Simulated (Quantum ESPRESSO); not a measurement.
# InTe (Fm-3m) in Quantum ESPRESSO: a series of runs

Aim: see how the results for InTe move with the level of theory and the settings. Levels: PBEsol, LDA. Tasks: single point.

Everything below comes from runs of Quantum ESPRESSO 7.5. Logs are shortened: lines on timing, memory, paths and dates and some standing lists are left out, and cuts for length are marked.

## 1. Starting point

Symmetry: Fm-3m, No. 225, cubic system. Conventional cell: a = 6.160 Å, b = 6.160 Å, c = 6.160 Å, α = 90.00°, β = 90.00°, γ = 90.00°. Te (site symmetry m-3m) is surrounded by 6 In at 3.08 Å. In (site symmetry m-3m) is surrounded by 6 Te at 3.08 Å.

## 2. Single point, PBEsol

scf.in reads:

```
&CONTROL
  calculation = 'scf'
  prefix = 'pwscf'
  outdir = './tmp'
  pseudo_dir = './pseudo'
/
&SYSTEM
  ibrav = 0
  nat = 2
  ntyp = 2
  ecutwfc = 90
  nbnd = 31
  occupations = 'smearing'
  smearing = 'fd'
  degauss = 0.00367493
  force_symmorphic = .true.
/
&ELECTRONS
  conv_thr = 4d-10
  electron_maxstep = 120
  mixing_beta = 0.5
/
ATOMIC_SPECIES
Te   127.6000 Te.upf
In   114.8180 In.upf
CELL_PARAMETERS angstrom
   0.0000000000    3.0800000000    3.0800000000
   3.0800000000    0.0000000000    3.0800000000
   3.0800000000    3.0800000000    0.0000000000
ATOMIC_POSITIONS crystal
Te     0.5000000000    0.5000000000    0.5000000000
In     0.0000000000    0.0000000000    0.0000000000
K_POINTS automatic
8 8 8 0 0 0
```

nscf.in reads:

```
&CONTROL
  calculation = 'nscf'
  prefix = 'pwscf'
  outdir = './tmp'
  pseudo_dir = './pseudo'
/
&SYSTEM
  ibrav = 0
  nat = 2
  ntyp = 2
  ecutwfc = 90
  nbnd = 143
  occupations = 'smearing'
  smearing = 'fd'
  degauss = 0.00367493
  force_symmorphic = .true.
/
&ELECTRONS
  conv_thr = 1d-08
  diago_full_acc = .true.
  diago_thr_init = 1d-06
/
ATOMIC_SPECIES
Te   127.6000 Te.upf
In   114.8180 In.upf
CELL_PARAMETERS angstrom
   0.0000000000    3.0800000000    3.0800000000
   3.0800000000    0.0000000000    3.0800000000
   3.0800000000    3.0800000000    0.0000000000
ATOMIC_POSITIONS crystal
Te     0.5000000000    0.5000000000    0.5000000000
In     0.0000000000    0.0000000000    0.0000000000
K_POINTS automatic
4 4 4 0 0 0
```

Potentials or basis: PseudoDojo 0.4 SR PBEsol stringent.

On the command line:

```console
$ OMP_NUM_THREADS=1 pw.x -in scf.in > scf.out
$ OMP_NUM_THREADS=1 pw.x -in nscf.in > nscf.out
```

scf.out:

```text
This program is part of the open-source Quantum ESPRESSO suite
     for quantum simulation of materials; please cite
[... 9 lines left out ...]
     --------------------
     sticks:   dense  smooth     PW     G-vecs:    dense   smooth      PW
     Sum        1675    1675    499                45527    45527    6975

     Using Slab Decomposition

     bravais-lattice index     =            0
     lattice parameter (alat)  =       8.2312  a.u.
     unit-cell volume          =     394.3472 (a.u.)^3
     number of atoms/cell      =            2
     number of atomic types    =            2
     number of electrons       =        45.00
     number of Kohn-Sham states=           31
     kinetic-energy cutoff     =      90.0000  Ry
     charge density cutoff     =     360.0000  Ry
     scf convergence threshold =      4.0E-10
     mixing beta               =       0.5000
     number of iterations used =            8  plain     mixing
     Exchange-correlation= PBESOL
                           (   1   4  10   8   0   0   0)

     celldm(1)=   8.231227  celldm(2)=   0.000000  celldm(3)=   0.000000
     celldm(4)=   0.000000  celldm(5)=   0.000000  celldm(6)=   0.000000

[... 8 lines left out ...]
               b(3) = (  0.707107  0.707107 -0.707107 )

     PseudoPot. # 1 for Te read from file:
     Te.upf
     Pseudo is Norm-conserving + core correction, Zval = 24.0
     Generated using ONCVPSP code by D. R. Hamann
     Using radial grid of 1294 points,  6 beta functions with:
                l(1) =   0
                l(2) =   0
                l(3) =   1
                l(4) =   1
                l(5) =   2
                l(6) =   2

     PseudoPot. # 2 for In read from file:
     In.upf
     Pseudo is Norm-conserving + core correction, Zval = 21.0
     Generated using ONCVPSP code by D. R. Hamann
     Using radial grid of 1940 points,  6 beta functions with:
                l(1) =   0
                l(2) =   0
                l(3) =   1
                l(4) =   1
                l(5) =   2
                l(6) =   2

     atomic species   valence    mass     pseudopotential
     Te               24.00   127.60000     Te( 1.00)
     In               21.00   114.81800     In( 1.00)

     48 Sym. Ops., with inversion, found

   Cartesian axes

     site n.     atom                  positions (alat units)
         1        Te     tau(   1) = (   0.7071068   0.7071068   0.7071068  )
         2        In     tau(   2) = (   0.0000000   0.0000000   0.0000000  )

     number of k points=    29  Fermi-Dirac smearing, width (Ry)=  0.0037
                       cart. coord. in units 2pi/alat
        k(    1) = (   0.0000000   0.0000000   0.0000000), wk =   0.0039062
        k(    2) = (   0.0883883   0.0883883  -0.0883883), wk =   0.0312500
        k(    3) = (   0.1767767   0.1767767  -0.1767767), wk =   0.0312500
        k(    4) = (   0.2651650   0.2651650  -0.2651650), wk =   0.0312500
        k(    5) = (  -0.3535534  -0.3535534   0.3535534), wk =   0.0156250
        k(    6) = (   0.1767767   0.0000000   0.0000000), wk =   0.0234375
[... 21 lines left out ...]
        k(   28) = (  -0.7071068   0.1767767  -0.0000000), wk =   0.0468750
        k(   29) = (  -0.7071068   0.3535534   0.0000000), wk =   0.0234375

     Dense  grid:    45527 G-vectors     FFT dimensions: (  50,  50,  50)

     Initial potential from superposition of free atoms

     starting charge      44.9963, renormalised to      45.0000
     Starting wfcs are   26 randomized atomic wfcs +    5 random wfcs

     Self-consistent Calculation

     iteration #  1     ecut=    90.00 Ry     beta= 0.50
     Davidson diagonalization with overlap
     ethr =  1.00E-02,  avg # of iterations =  4.6

     Threshold (ethr) on eigenvalues was too large:
     Diagonalizing with lowered threshold

     Davidson diagonalization with overlap
     ethr =  3.63E-05,  avg # of iterations =  4.5

     total energy              =    -960.45102329 Ry
     estimated scf accuracy    <       0.01628428 Ry

     iteration #  2     ecut=    90.00 Ry     beta= 0.50
     Davidson diagonalization with overlap
     ethr =  3.62E-05,  avg # of iterations =  2.0
[... 36 lines left out ...]
     total energy              =    -960.45445309 Ry
     estimated scf accuracy    <          5.2E-09 Ry

     iteration #  8     ecut=    90.00 Ry     beta= 0.50
     Davidson diagonalization with overlap
     ethr =  1.16E-11,  avg # of iterations =  2.0

     End of self-consistent calculation

          k = 0.0000 0.0000 0.0000 (  5769 PWs)   bands (ev):

  -147.7467-103.7224 -97.8362 -97.8362 -97.8362 -62.2367 -62.2367 -62.2367
   -25.2134 -25.2134 -25.2100 -25.2100 -25.2100  -2.8756  -2.8756  -2.8525
    -2.8525  -2.8525  -0.8835   9.4886  10.1458  10.1458  10.1458  17.0842
    17.0842  17.0842  17.3030  17.3030  17.3030  18.9082  19.8812

          k = 0.0884 0.0884-0.0884 (  5715 PWs)   bands (ev):

  -147.7467-103.7224 -97.8362 -97.8361 -97.8361 -62.2367 -62.2367 -62.2367
   -25.2130 -25.2130 -25.2098 -25.2095 -25.2095  -2.8800  -2.8800  -2.8526
    -2.8491  -2.8491  -0.7542   8.1015  10.1652  10.1652  11.3442  16.0153
    16.1640  16.1640  17.4012  17.7048  17.7048  20.2123  21.0487
[... 15 lines left out ...]
          k =-0.3536-0.3536 0.3536 (  5696 PWs)   bands (ev):

  -147.7467-103.7224 -97.8362 -97.8361 -97.8361 -62.2368 -62.2367 -62.2367
   -25.2129 -25.2129 -25.2094 -25.2085 -25.2085  -2.9095  -2.9095  -2.8548
    -2.8245  -2.8245   0.2953   4.7483  10.3968  10.3968  12.8239  13.6984
    13.6984  13.8742  20.3922  21.6055  21.6055  22.2019  22.5676

          k = 0.1768 0.0000 0.0000 (  5733 PWs)   bands (ev):

  -147.7467-103.7224 -97.8362 -97.8362 -97.8362 -62.2367 -62.2367 -62.2367
   -25.2133 -25.2131 -25.2098 -25.2095 -25.2095  -2.8921  -2.8730  -2.8553
    -2.8469  -2.8469  -0.7062   8.1075   9.8453   9.8453  11.8822  14.8898
    16.3533  16.8286  16.8286  18.5325  18.5325  20.0699  20.3307

          k = 0.2652 0.0884-0.0884 (  5698 PWs)   bands (ev):

  -147.7467-103.7224 -97.8362 -97.8362 -97.8361 -62.2367 -62.2367 -62.2367
   -25.2129 -25.2129 -25.2097 -25.2090 -25.2090  -2.9128  -2.8769  -2.8561
    -2.8408  -2.8378  -0.4126   6.9806   9.6616   9.8400  12.2966  14.1867
    15.8738  16.2690  16.8891  19.1286  19.3730  21.4810  22.0433
[... 22 lines left out ...]
          k =-0.0884-0.2652 0.2652 (  5695 PWs)   bands (ev):

  -147.7467-103.7224 -97.8362 -97.8362 -97.8361 -62.2367 -62.2367 -62.2367
   -25.2129 -25.2127 -25.2092 -25.2092 -25.2087  -2.9032  -2.9015  -2.8516
    -2.8370  -2.8340  -0.1331   6.0574   9.1527  10.5489  13.0781  13.6362
    14.1622  16.1775  18.1950  18.4708  20.7713  22.1549  23.7210

          k = 0.0000-0.1768 0.1768 (  5701 PWs)   bands (ev):

  -147.7467-103.7224 -97.8362 -97.8361 -97.8361 -62.2367 -62.2367 -62.2367
   -25.2130 -25.2129 -25.2095 -25.2094 -25.2090  -2.8910  -2.8850  -2.8529
    -2.8458  -2.8417  -0.5431   7.2388   9.5112  10.4674  12.3044  14.7975
    14.9810  16.1704  17.7100  17.9947  19.1028  20.7008  21.6490

          k = 0.3536 0.0000 0.0000 (  5694 PWs)   bands (ev):

  -147.7467-103.7224 -97.8362 -97.8362 -97.8361 -62.2367 -62.2367 -62.2367
   -25.2131 -25.2127 -25.2100 -25.2086 -25.2086  -2.9537  -2.8665  -2.8620
    -2.8324  -2.8324  -0.1800   7.0231   9.2185   9.2185  11.0581  15.3145
    15.4414  17.2875  17.2875  20.6358  20.6542  20.6542  21.7555

          k = 0.4419 0.0884-0.0884 (  5674 PWs)   bands (ev):

  -147.7467-103.7224 -97.8361 -97.8361 -97.8361 -62.2367 -62.2367 -62.2367
   -25.2131 -25.2126 -25.2097 -25.2082 -25.2082  -2.9860  -2.8701  -2.8623
    -2.8263  -2.8229   0.2171   6.3102   8.8722   9.0526  10.3445  15.2619
    16.3286  16.9376  17.6007  21.4702  21.5365  22.4200  22.9011
[... 8 lines left out ...]
          k =-0.0884-0.4419 0.4419 (  5687 PWs)   bands (ev):

  -147.7467-103.7224 -97.8362 -97.8362 -97.8362 -62.2367 -62.2367 -62.2367
   -25.2130 -25.2125 -25.2091 -25.2085 -25.2084  -2.9729  -2.8953  -2.8462
    -2.8337  -2.8219   0.6166   5.3777   7.8014   9.6476  11.3326  15.1136
    15.1625  17.5031  18.6840  20.1298  20.2454  23.5449  25.4205

          k = 0.0000-0.3536 0.3536 (  5682 PWs)   bands (ev):

  -147.7467-103.7224 -97.8362 -97.8361 -97.8361 -62.2367 -62.2367 -62.2367
   -25.2128 -25.2125 -25.2089 -25.2088 -25.2087  -2.9367  -2.9027  -2.8446
    -2.8363  -2.8302   0.2826   5.6652   8.1061  10.2323  12.2415  14.3641
    14.4453  16.7622  18.9428  19.5551  20.9269  22.0429  23.3326

          k = 0.5303-0.0000 0.0000 (  5678 PWs)   bands (ev):

  -147.7467-103.7224 -97.8362 -97.8362 -97.8361 -62.2367 -62.2367 -62.2367
   -25.2134 -25.2124 -25.2100 -25.2079 -25.2079  -3.0357  -2.8687  -2.8600
    -2.8165  -2.8165   0.5341   6.5136   8.6867   8.6867   8.7866  14.6736
    18.1513  18.1513  18.2201  21.5583  22.8982  23.1668  23.1668

          k =-0.0884-0.6187 0.6187 (  5672 PWs)   bands (ev):

  -147.7467-103.7224 -97.8362 -97.8361 -97.8361 -62.2368 -62.2367 -62.2367
   -25.2135 -25.2122 -25.2099 -25.2079 -25.2078  -3.0505  -2.8668  -2.8643
    -2.8148  -2.8124   0.8123   6.3460   7.3793   8.6739   9.4053  14.9148
    17.7404  17.9456  19.1667  22.5346  22.7775  23.1060  24.0795

          k = 0.0000-0.5303 0.5303 (  5676 PWs)   bands (ev):

  -147.7467-103.7224 -97.8362 -97.8362 -97.8361 -62.2367 -62.2367 -62.2367
   -25.2133 -25.2123 -25.2095 -25.2081 -25.2080  -3.0249  -2.8784  -2.8570
    -2.8228  -2.8153   0.8497   6.0059   6.9209   9.0172  10.3110  15.7499
    16.5207  17.5542  18.5140  21.0210  21.7773  23.9524  25.0525

          k =-0.7071 0.0000 0.0000 (  5658 PWs)   bands (ev):

  -147.7467-103.7224 -97.8362 -97.8361 -97.8361 -62.2368 -62.2367 -62.2367
   -25.2135 -25.2120 -25.2100 -25.2077 -25.2077  -3.0736  -2.8714  -2.8574
    -2.8094  -2.8094   0.9186   6.4802   7.7221   8.4863   8.4863  14.4592
    18.6713  18.6713  19.8060  22.4055  23.9367  23.9367  24.1222

          k = 0.3536 0.1768 0.0000 (  5692 PWs)   bands (ev):

  -147.7467-103.7224 -97.8362 -97.8361 -97.8361 -62.2367 -62.2367 -62.2367
   -25.2129 -25.2127 -25.2096 -25.2087 -25.2086  -2.9403  -2.8809  -2.8563
    -2.8327  -2.8320  -0.0611   6.3460   8.8385   9.9173  11.7684  14.6542
    15.6356  15.8658  17.7219  19.9344  21.1053  21.3485  23.3763

          k =-0.2652-0.4419 0.6187 (  5687 PWs)   bands (ev):

  -147.7467-103.7224 -97.8362 -97.8362 -97.8361 -62.2367 -62.2367 -62.2367
   -25.2130 -25.2126 -25.2093 -25.2087 -25.2083  -2.9598  -2.8913  -2.8512
    -2.8324  -2.8236   0.3678   5.5852   8.4612   9.4542  11.8929  14.1038
    15.8402  16.5558  18.1275  20.6286  21.3207  22.8387  23.2505
[... 15 lines left out ...]
          k =-0.0884-0.4419 0.6187 (  5685 PWs)   bands (ev):

  -147.7467-103.7224 -97.8362 -97.8362 -97.8361 -62.2367 -62.2367 -62.2367
   -25.2133 -25.2124 -25.2094 -25.2086 -25.2079  -3.0147  -2.8831  -2.8526
    -2.8306  -2.8130   0.8056   5.8681   7.4493   8.2133  11.3561  14.9161
    16.3172  17.9048  18.7196  20.2184  22.8680  23.4404  24.3361

          k = 0.0000-0.3536 0.5303 (  5689 PWs)   bands (ev):

  -147.7467-103.7224 -97.8362 -97.8362 -97.8362 -62.2367 -62.2367 -62.2367
   -25.2132 -25.2124 -25.2090 -25.2090 -25.2081  -2.9917  -2.8912  -2.8421
    -2.8405  -2.8168   0.7063   5.6828   7.5215   8.6731  12.0109  14.0917
    16.8814  17.0616  19.0855  19.4547  21.7456  22.9852  25.1362

          k =-0.7071 0.1768-0.0000 (  5676 PWs)   bands (ev):

  -147.7467-103.7224 -97.8362 -97.8361 -97.8361 -62.2368 -62.2367 -62.2367
   -25.2135 -25.2122 -25.2097 -25.2081 -25.2077  -3.0497  -2.8691  -2.8633
    -2.8195  -2.8094   0.9107   6.7013   6.7014   8.0773  10.2281  15.2333
    16.5645  18.9656  18.9849  21.4960  23.3097  23.9919  24.0760

          k =-0.7071 0.3536 0.0000 (  5680 PWs)   bands (ev):

  -147.7467-103.7224 -97.8362 -97.8362 -97.8361 -62.2367 -62.2367 -62.2367
   -25.2133 -25.2123 -25.2090 -25.2090 -25.2077  -3.0216  -2.8851  -2.8424
    -2.8424  -2.8094   0.9025   6.2443   7.3068   7.3068  12.0966  14.3174
    17.0377  17.0377  19.9089  19.9089  23.6900  24.0536  24.7033

     the Fermi energy is    11.8536 ev

!    total energy              =    -960.45445309 Ry
     estimated scf accuracy    <          8.1E-11 Ry
     smearing contrib. (-TS)   =      -0.00079620 Ry
     internal energy E=F+TS    =    -960.45365689 Ry

     The total energy is F=E-TS. E is the sum of the following terms:
     one-electron contribution =    -654.05789515 Ry
     hartree contribution      =     317.53267290 Ry
     xc contribution           =    -129.00552802 Ry
     ewald contribution        =    -494.92290662 Ry

     convergence has been achieved in   8 iterations

=------------------------------------------------------------------------------=
   JOB DONE.
=------------------------------------------------------------------------------=
```

Run time: 2.3 min. Hardware: 1 thread of Arm Neoverse V1, shared host; peak memory 0.15 GiB.

Results:

| Item | Value |
| --- | --- |
| Band gap on the k mesh, mean-field level | none (metal or under the smearing width) |

Caveat: the k mesh is coarse (spacing up to 0.44 Å⁻¹), so the values aren't converged. Spin-orbit coupling is left out, which matters for the levels of Te.

## 3. Single point, LDA

scf.in, as its differences from that of step 2:

```diff
@@ -10,3 +10,3 @@
   ntyp = 2
-  ecutwfc = 90
+  ecutwfc = 86
   nbnd = 31
```

nscf.in, as its differences from that of step 2:

```diff
@@ -10,3 +10,3 @@
   ntyp = 2
-  ecutwfc = 90
+  ecutwfc = 86
   nbnd = 143
```

Potentials or basis: PseudoDojo 0.4.1 SR LDA stringent.

On the command line:

```console
$ OMP_NUM_THREADS=1 pw.x -in scf.in > scf.out
$ OMP_NUM_THREADS=1 pw.x -in nscf.in > nscf.out
```

Run time: 2.1 min. Hardware: 1 thread of Arm Neoverse V1, shared host; peak memory 0.13 GiB.

The run converged. Its results:

```
Band gap on the k mesh, mean-field level : none (metal or under the smearing width)
```

Levels at points of the mesh, in eV from the Fermi level:
```tsv
k point	band 20	band 21	band 22	band 23	band 24	band 25
(0.00, 0.00, 0.00)	-1.71	-0.91	-0.91	-0.91	5.96	5.96
(0.00, 0.00, -0.50)	-6.33	-0.64	-0.64	1.76	2.63	2.63
(0.00, -0.50, -0.50)	-4.54	-3.44	-2.55	-2.55	3.50	7.53
```

Caveat: the k mesh is coarse (spacing up to 0.44 Å⁻¹), so the values aren't converged. The run has no spin-orbit coupling, so splittings on Te are missing.

## 4. Single point, LDA

scf.in, as its differences from that of step 3:

```diff
@@ -10,4 +10,4 @@
   ntyp = 2
-  ecutwfc = 86
-  nbnd = 31
+  ecutwfc = 80
+  nbnd = 22
   occupations = 'smearing'
```

nscf.in, as its differences from that of step 3:

```diff
@@ -10,4 +10,4 @@
   ntyp = 2
-  ecutwfc = 86
-  nbnd = 143
+  ecutwfc = 80
+  nbnd = 135
   occupations = 'smearing'
```

Potentials or basis: PseudoDojo 0.4.1 SR LDA standard.

On the command line:

```console
$ OMP_NUM_THREADS=1 pw.x -in scf.in > scf.out
$ OMP_NUM_THREADS=1 pw.x -in nscf.in > nscf.out
```

scf.out:

```text
This program is part of the open-source Quantum ESPRESSO suite
     for quantum simulation of materials; please cite
[... 9 lines left out ...]
     --------------------
     sticks:   dense  smooth     PW     G-vecs:    dense   smooth      PW
     Sum        1495    1495    433                38157    38157    5961

     Using Slab Decomposition

     bravais-lattice index     =            0
     lattice parameter (alat)  =       8.2312  a.u.
     unit-cell volume          =     394.3472 (a.u.)^3
     number of atoms/cell      =            2
     number of atomic types    =            2
     number of electrons       =        29.00
     number of Kohn-Sham states=           22
     kinetic-energy cutoff     =      80.0000  Ry
     charge density cutoff     =     320.0000  Ry
     scf convergence threshold =      4.0E-10
     mixing beta               =       0.5000
     number of iterations used =            8  plain     mixing
     Exchange-correlation= SLA  PW   NOGX NOGC
[... 276 lines left out ...]
    -4.7111  -4.7111  -1.0389   4.6070   5.7126   6.5989   6.5989  12.6495
    16.6921  16.6921  17.8269  20.5828  22.1098  22.1100

          k = 0.3536 0.1768 0.0000 (  4761 PWs)   bands (ev):
[... 31 lines left out ...]
   -27.0777 -27.0771 -27.0735 -27.0734 -27.0727  -4.8963  -4.7941  -4.7438
    -4.7422  -4.7186  -1.2495   3.7410   5.6440   6.7795  10.0701  12.1624
    14.9467  15.2043  17.2272  17.5405  19.9101  21.1798

          k =-0.7071 0.1768-0.0000 (  4776 PWs)   bands (ev):

   -27.0780 -27.0769 -27.0743 -27.0727 -27.0724  -4.9550  -4.7720  -4.7650
    -4.7212  -4.7111  -1.0473   4.7376   4.8274   6.1949   8.2938  13.4151
    14.6149  17.0069  17.0441  19.6126  21.4750  22.1666

          k =-0.7071 0.3536 0.0000 (  4732 PWs)   bands (ev):

   -27.0778 -27.0770 -27.0735 -27.0735 -27.0724  -4.9266  -4.7880  -4.7441
    -4.7441  -4.7111  -1.0560   4.2849   5.4301   5.4301  10.1522  12.3814
    15.1930  15.1930  17.9466  17.9466  21.8603  22.2300

     the Fermi energy is     9.9042 ev

!    total energy              =    -341.80411561 Ry
     estimated scf accuracy    <          4.3E-11 Ry
     smearing contrib. (-TS)   =      -0.00078087 Ry
     internal energy E=F+TS    =    -341.80333473 Ry

     The total energy is F=E-TS. E is the sum of the following terms:
     one-electron contribution =    -127.79061917 Ry
     hartree contribution      =      80.31072852 Ry
     xc contribution           =     -87.98769159 Ry
     ewald contribution        =    -206.33575250 Ry

     convergence has been achieved in   8 iterations

=------------------------------------------------------------------------------=
   JOB DONE.
=------------------------------------------------------------------------------=
```

Wall time 91 s (1 thread of Arm Neoverse V1, shared host); peak memory 0.1 GiB.

Results:

```yaml
Band_gap_on_the_k_mesh_mean-field_level: none (metal or under the smearing width)
```

Caveat: the k mesh is coarse (spacing up to 0.44 Å⁻¹), so the values aren't converged. The run has no spin-orbit coupling, so splittings on Te are missing.

## 5. The runs side by side

```tsv
level	potentials or basis	cutoff (eV)	form of the LDA	gap on the mesh (eV)
PBEsol	PseudoDojo 0.4 SR PBEsol stringent	1225	-	none
LDA	PseudoDojo 0.4.1 SR LDA stringent	1170	PW92	none
LDA	PseudoDojo 0.4.1 SR LDA standard	1088	PW92	none
```

Alike in all rows: task single point; no spin polarisation; cell as given; k mesh 4 × 4 × 4; smearing fermi-dirac 0.05 eV; the mesh is coarse, so values aren't converged.

Caveats: all runs use coarse meshes.

Total energies depend on the potentials used, so only differences within one code and one set of settings carry meaning.
